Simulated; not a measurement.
# Sensitivity of the gradients in CaAlSiHO5 to the input

Cell: a structure deposited in the COD whose atoms were relaxed with PBE, the cell held.

Space group P2_12_12_1 (No. 19); a = 5.6830, b = 7.0550, c = 8.5420 Å.

```
site  Wyckoff  site symmetry       x       y       z
  Ca       4a              1  0.0292  0.3629  0.6647
  Al       4a              1  0.7436  0.2609  0.9954
  Si       4a              1  0.5122  0.6202  0.8105
   H       4a              1  0.0197  0.5255  0.9933
 O17       4a              1  0.4895  0.4287  0.9295
 O21       4a              1  0.5739  0.7891  0.9334
 O25       4a              1  0.2657  0.6482  0.7111
 O29       4a              1  0.7433  0.6122  0.6933
 O33       4a              1  0.0047  0.3976  0.9349
```

One atom of each set is listed.

Reference run. All values are calculated (DFT, PBE, plane waves and PAW, scalar-relativistic, 420 eV cutoff, Γ-centred 4×3×3 k-points, Fermi–Dirac smearing 0.02 eV), not measured.

Problem. The input is changed as follows: `scf.eigensolver.kind`: not typed → davidson; `scf.mixing.preconditioner`: not typed → kerker. What happens to V_zz (10²¹ V/m²) and η?

Solution. 

```json
{"site": "Ca", "V_zz reference": "-2.69", "η reference": "0.14", "V_zz changed": "-2.69", "η changed": "0.14"}
{"site": "Al", "V_zz reference": "2.46", "η reference": "0.93", "V_zz changed": "2.46", "η changed": "0.93"}
{"site": "Si", "V_zz reference": "2.07", "η reference": "0.91", "V_zz changed": "2.07", "η changed": "0.91"}
{"site": "H", "V_zz reference": "1.86", "η reference": "0.04", "V_zz changed": "1.86", "η changed": "0.04"}
{"site": "O17", "V_zz reference": "6.63", "η reference": "0.75", "V_zz changed": "6.63", "η changed": "0.75"}
{"site": "O21", "V_zz reference": "5.54", "η reference": "0.19", "V_zz changed": "5.54", "η changed": "0.19"}
{"site": "O25", "V_zz reference": "6.47", "η reference": "0.25", "V_zz changed": "6.47", "η changed": "0.25"}
{"site": "O29", "V_zz reference": "6.24", "η reference": "0.44", "V_zz changed": "6.24", "η changed": "0.44"}
{"site": "O33", "V_zz reference": "7.47", "η reference": "0.64", "V_zz changed": "7.47", "η changed": "0.64"}
```

All printed values agree. Mixing, solver and start steer the path to self-consistency, not the state that is reached here.

On the reference run: The entry's hydrogen positions were far off; the other atoms hardly move on relaxation.

Cost: of two timed runs behind this (inputs of 36 atoms), the shorter took 2.1 min of wall time and the longer 5.3 min, on one thread of Arm Neoverse V2. Launch command: `dft run input.yaml --threads 1 --pin off --max-ram 3072MiB --backend cpu --events-out ev --progress --plain --runs-dir out`. The hosts were shared with other jobs. The program was a development build.
